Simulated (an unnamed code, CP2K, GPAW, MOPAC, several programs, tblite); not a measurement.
# K2Te from cheap methods to r2SCAN, part 2 of 2

Aim: run K2Te through methods of unlike cost and see what each gets.

Several programs; a static lattice, no spin polarisation. Earlier steps stand in the parts before.

**6. GLLB-SC (model potential, GPAW 26.7.0)**

GLLB-SC adds a derivative discontinuity to the Kohn-Sham gap; it has no energy to relax with.

Input file run.py:

```python
import json
from ase import Atoms
from gpaw import GPAW, PW, FermiDirac

atoms = Atoms(['K', 'K', 'Te'],
              cell=[[-0.0, 4.090871, 4.090871], [4.090871, -0.0, 4.090871], [4.090871, 4.090871, 0.0]],
              scaled_positions=[[0.25, 0.25, 0.25], [0.75, 0.75, 0.75], [0.0, -0.0, -0.0]],
              pbc=True)
calc = GPAW(mode=PW(400), xc='GLLBSC', kpts={'size': (4, 4, 4), 'gamma': True},
            occupations=FermiDirac(0.02), maxiter=100, legacy_gpaw=True, txt='gpaw.txt')
atoms.calc = calc
res = {'energy': atoms.get_potential_energy(force_consistent=True)}
res['electrons'] = calc.get_number_of_electrons()
res['k'] = calc.get_ibz_k_points().tolist()
res['levels'] = [calc.get_eigenvalues(kpt=i).tolist() for i in range(len(res['k']))]
points = [[0.0, 0.0, 0.0], [0.5, 0.0, 0.5], [0.625, 0.25, 0.625], [0.375, 0.375, 0.75], [0.5, 0.5, 0.5], [0.5, 0.25, 0.75], [0.0, 0.0, 0.5]]
bands = calc.fixed_density(kpts=points, symmetry='off', nbands=round(res['electrons']) // 2 + 6, convergence={'bands': -2}, txt='bands.txt')
res['points'] = [bands.get_eigenvalues(kpt=i).tolist() for i in range(len(points))]
homo, lumo = bands.get_homo_lumo()
potential = calc.hamiltonian.xc.response.calculate_discontinuity_potential(homo, lumo)
res['discontinuity'] = bands.hamiltonian.xc.response.calculate_discontinuity(potential)
json.dump(res, open('results.json', 'w'))
print('free energy (eV):', round(res['energy'], 5))
```

Run with:

```bash
$ python run.py
```

What it wrote (excerpt; [...] marks lines left out):

```text
[...]
  mode: {ecut: 400.0,
[...]
    cutoffs:
[...]
  Cutoff energy: 400.000 eV
[...]
  Total Charge: 0.000000
[...]
Number of atoms: 3
[...]
Number of bands in calculation: 14
Number of valence electrons: 24
[...]
iter:   1   -12.637081
[...]
iter:  22    -9.337793c  -7.82c -4.48c
Converged after 22 iterations.
Dipole moment: (0.000000, 0.000000, 0.000000) |e|*Ang
Energy contributions relative to reference atoms: (reference = -217431.431573)
Kinetic:         +3.184964
Potential:       +0.744753
External:        +0.000000
XC:             -11.327615
Entropy (-ST):   -0.000000
Local:           -1.939895
SIC:             +0.000000
--------------------------
Free energy:     -9.337793
Extrapolated:    -9.337793
GLLBSC response reference energy: -0.87941 eV (from HOMO)
[...]
 Kpt  Band  Eigenvalues  Occupancy
  0    10     -0.91971    2.00000
  0    11     -0.91971    2.00000
  0    12      2.30455    0.00000
  0    13      7.24591    0.00000
  1    10     -0.91121    2.00000
  1    11     -0.91121    2.00000
  1    12      3.27281    0.00000
  1    13      5.17152    0.00000
Fermi level: 0.23846
Gap: 3.184 eV
Transition (v -> c):
  (s=0, k=7, n=11, [0.50, 0.50, 0.50]) -> (s=0, k=0, n=12, [0.00, 0.00, 0.00])
Direct/indirect transitions are different
Direct gap: 3.224 eV
Transition at: (s=0, k=0, n=11, [0.00, 0.00, 0.00])
free energy (eV): -9.33779
```

Hardware: 1 thread of Arm Neoverse V2, shared host.

Kohn-Sham gap 3.18 eV; with the derivative discontinuity of 2.11 eV the gap is 5.30 eV.

**7. PBE (plane waves, the unnamed code)**

Input file input.yaml:

```yaml
crystal:
  lattice:
    - [0.0, 4.0908709905, 4.0908709905]
    - [4.0908709905, 0.0, 4.0908709905]
    - [4.0908709905, 4.0908709905, 0.0]
  atoms:
    - { symbol: K, position: [0.25, 0.25, 0.25] }
    - { symbol: K, position: [0.75, 0.75, 0.75] }
    - { symbol: Te, position: [0.0, 0.0, 0.0] }
kpoints:
  mp_grid: { grid: [6, 6, 6] }
  band_path:
    path:
      - [0.0, 0.0, 0.0]
      - [0.5, 0.0, 0.5]
      - [0.625, 0.25, 0.625]
      - [0.375, 0.375, 0.75]
      - [0.5, 0.5, 0.5]
      - [0.5, 0.25, 0.75]
      - [0.0, 0.0, 0.5]
    npoints: 1
hamiltonian:
  xc: pbe
scf:
  occupations: { method: fixed }
  n_extra_bands: 4
output:
  forces: true
  stress: true
  eigenvalues: true
```

Run with:

```bash
$ dft run input.yaml --threads 2 --pin off --max-ram 2764MiB --backend cpu --events-out ev --progress --plain --runs-dir out
```

What it wrote (excerpt; [...] marks lines left out):

```text
Warning: RAYON_NUM_THREADS=2 ignored (pool sized by the plan → 2); use --threads N
scf.n_extra_bands = 4 over 17 filled bands (N_el = 34.0): the run solves 21 bands
[...]
Pseudopotentials: kind: paw
Pseudopotential: K, paw, valence charge 9, recommended cutoff 420 eV (normal), K.paw
Pseudopotential: Te, paw, valence charge 16, recommended cutoff 420 eV (normal), Te.paw
Functional definition: PBE
[...]
Crystal: 3 atoms, lattice volume = 136.923 Å³
Basis set: ecut = 420 eV, 2685 PW (Γ), exchange–correlation on 80×80×80 points (8 copies of the dense FFT grid, shifted against one another)
Bands: 21, of which v1, the nominal top of the filled ones, is band 17 counted from 1 (16 counted from 0)
Symmetry: 48 space group operations
Space group: Fm-3m (ITA 225), of the structure as read, at distance tolerance 5.2e-5 Å
k-points: 16 of 216
[...]
SCF iter   1: F=—  HF=-10058.633305 eV  |F-HF|=—  |Δ(HF+E_count)|=         —  Δρ=2.94e-4  dr2=1.50e-4  ethr=1.77e-3  ⟨swp⟩=5.1  Hψ=1408  notcnv=0  defer=24
[...]
SCF iter   6: F=-10058.632559 eV  HF=-10058.632559 eV  |F-HF|=6.83e-9  |Δ(HF+E_count)|=   2.52e-7  Δρ=8.34e-7  dr2=7.08e-10  ethr=2.94e-10  ⟨swp⟩=7.8  Hψ=2159  notcnv=0
[...]
NSCF: frozen V_eff on 7 k-points
SCF converged after 6 iterations
Free energy (F): -10058.632559 eV
[...]
E sigma→0 (E₀):  -10058.632559 eV
Fermi energy:    2.515884 eV
[...]
--- Forces (eV/Å), atoms counted from 1 ---
  atom   1  K     -0.00000000     0.00000000     0.00000000
  atom   2  K     -0.00000000     0.00000000    -0.00000000
  atom   3  Te    -0.00000000    -0.00000000    -0.00000000
[...]
--- Stress (GPa, compression-positive) ---
        0.249684      -0.000000       0.000000
       -0.000000       0.249684       0.000000
       -0.000000       0.000000       0.249684
  P = ⅓ Tr σ = 0.2497 GPa (2.497 kbar)
--- Band table (eV; the first three rows and the last of 16) ---
[... band rows left out ...]
[...]
```

Wall time 1.6 s (2 threads of Arm Neoverse V2, shared host); peak memory 0.36 GiB.

Gap 2.18 eV; pressure 0.2 GPa.

An earlier relaxation at this level, not shown, gives 46.45 Å³ an atom.

Further single points at scaled volumes (its own cell, shape and fractional coordinates held; logs not shown):

```tsv
volume (Å³/atom)	energy (meV/atom, from the lowest)
43.66	7.8
45.06	1.9
46.45	0.0
47.84	1.5
49.24	6.0
```

A third-order Birch-Murnaghan fit gives V₀ = 46.49 Å³ an atom and B₀ = 13 GPa, with shape and fractional coordinates held.

**8. r2SCAN (plane waves, the unnamed code)**

input.yaml: that of step 7 with these lines changed.

```diff
@@ -22,3 +22,3 @@
 hamiltonian:
-  xc: pbe
+  xc: r2scan
 scf:
```

Run with:

```bash
$ dft run input.yaml --threads 2 --pin off --max-ram 2764MiB --backend cpu --events-out ev --progress --plain --runs-dir out
```

What it wrote (excerpt; [...] marks lines left out):

```text
Warning: RAYON_NUM_THREADS=2 ignored (pool sized by the plan → 2); use --threads N
scf.n_extra_bands = 4 over 17 filled bands (N_el = 34.0): the run solves 21 bands
[...]
[... 1 set-up line as earlier in the session ...]
Pseudopotential: K, paw, valence charge 9, recommended cutoff 500 eV (meta_gga), K.paw
Pseudopotential: Te, paw, valence charge 16, recommended cutoff 500 eV (meta_gga), Te.paw
Functional definition: r2SCAN
[...]
Crystal: 3 atoms, lattice volume = 136.923 Å³
Basis set: ecut = 500 eV, 3479 PW (Γ), exchange–correlation on 180×180×180 points (64 copies of the dense FFT grid, shifted against one another)
Bands: 21, of which v1, the nominal top of the filled ones, is band 17 counted from 1 (16 counted from 0)
[... 2 set-up lines as earlier in the session ...]
k-points: 16 of 216
[...]
SCF iter   1: F=—  HF=-10083.441066 eV  |F-HF|=—  |Δ(HF+E_count)|=         —  Δρ=2.61e-3  dr2=7.73e-3  dr2_τ=1.53e-3  ethr=1.77e-3  ⟨swp⟩=5.1  Hψ=1522  notcnv=0  defer=24
[...]
SCF iter   6: F=-10083.461096 eV  HF=-10083.461096 eV  |F-HF|=8.41e-9  |Δ(HF+E_count)|=   1.43e-7  Δρ=3.02e-6  dr2=4.04e-9  dr2_τ=1.24e-9  ethr=2.94e-10  ⟨swp⟩=8.7  Hψ=1903  notcnv=0
[...]
NSCF: frozen V_eff on 7 k-points
SCF converged after 6 iterations
Free energy (F): -10083.461096 eV
[...]
E sigma→0 (E₀):  -10083.461096 eV
Fermi energy:    2.269469 eV
[...]
--- Forces (eV/Å), atoms counted from 1 ---
  atom   1  K     -0.00000000     0.00000000    -0.00000000
  atom   2  K     -0.00000000     0.00000000     0.00000000
  atom   3  Te    -0.00000000     0.00000000    -0.00000000
[...]
--- Stress (GPa, compression-positive) ---
        0.003680       0.000000      -0.000000
        0.000000       0.003680       0.000000
        0.000000       0.000000       0.003680
  P = ⅓ Tr σ = 0.0037 GPa (0.037 kbar)
--- Band table (eV; the first three rows and the last of 16) ---
[... band rows left out ...]
[...]
```

Wall time 4.1 s (2 threads of Arm Neoverse V2, shared host); peak memory 0.75 GiB.

Gap 2.59 eV; pressure 0.0 GPa.

An earlier relaxation at this level, not shown, gives 45.64 Å³ an atom.

Further single points at scaled volumes (its own cell, shape and fractional coordinates held; logs not shown):

```tsv
volume (Å³/atom)	energy (meV/atom, from the lowest)
42.90	8.2
44.27	2.0
45.64	0.0
47.01	1.7
48.38	6.5
```

A third-order Birch-Murnaghan fit gives V₀ = 45.65 Å³ an atom and B₀ = 14 GPa, with shape and fractional coordinates held.

**9. Cost against accuracy**

Run the same way but not shown above: PM6, GFN1-xTB (tblite), PBE/single-zeta, coarse PBE.

Gap and time are those of the single point on the reference cell; the volume comes from each method's relaxation, or else from its energy curve; the modulus is at fixed shape. Times are rough (shared host). GLLB-SC's gap includes its derivative discontinuity.

```tsv
method	kind	gap (eV)	volume (Å³/atom)	B₀ (GPa)	atoms computed	CPU time
PM6	semi-empirical	–	–	–	12	–
PM7	semi-empirical	7.51	–	–	12	–
GFN1-xTB (tblite)	tight binding	0.00	50.12	15	12	–
GFN2-xTB (tblite)	tight binding	0.00	–	–	12	–
PBE/DZVP	small basis	2.14	47.26	13	3	–
PBE/single-zeta	small basis	1.66	–	–	3	–
PBE/SZV	small basis	0.98	48.34	14	3	–
coarse PBE	low cutoff and mesh	2.15	–	–	3	0.9 s
GLLB-SC	model potential	5.30	–	–	3	–
PBE	plane waves	2.18	46.45	13	3	3 s
r2SCAN	plane waves	2.59	45.64	14	3	7.9 s
```

**10. Results**

The summary covers parts 1 to 2.

| quantity | value |
| --- | --- |
| r2SCAN | gap 2.59 eV, 45.64 Å³/atom, B₀ 14 GPa |
| gap: nearest and farthest of the other methods | PBE/DZVP, coarse PBE (about 0.45 eV off); PM7 (+4.92 eV) |
| volume: nearest and farthest of the other methods | PBE/DZVP (+3.5 %), GFN1-xTB (tblite) (+9.8 %) |
| bulk modulus: nearest and farthest of the other methods | PBE/SZV (-4 %), PBE/DZVP (-11 %) |

What this shows: For the gap (full PBE left aside), PBE/DZVP, coarse PBE tie for nearest to r2SCAN; PM7 is farthest. For the volume, of the 3 methods compared (full PBE left aside), PBE/DZVP comes nearest to r2SCAN and GFN1-xTB (tblite) is farthest. For the bulk modulus, of the 3 methods compared (full PBE left aside), PBE/SZV comes nearest to r2SCAN and PBE/DZVP is farthest. A minimal basis or a coarse cutoff and mesh shifts results by its own error, so closeness to r2SCAN can be chance. Cluster runs see only the k-points that fold onto the zone centre, so their gaps can miss the band edges. GLLB-SC is compared with its derivative discontinuity added. PM6 ended in an unphysical state and is left out of the comparison. No volume is given for PM7, GFN2-xTB (tblite), PBE/single-zeta, coarse PBE, which can hide a larger miss. GFN1-xTB (tblite), GFN2-xTB (tblite) disagree with r2SCAN even on whether there is a gap. r2SCAN is a yardstick, not the truth: it usually gives gaps below the measured ones. Spin-orbit coupling is left out throughout.
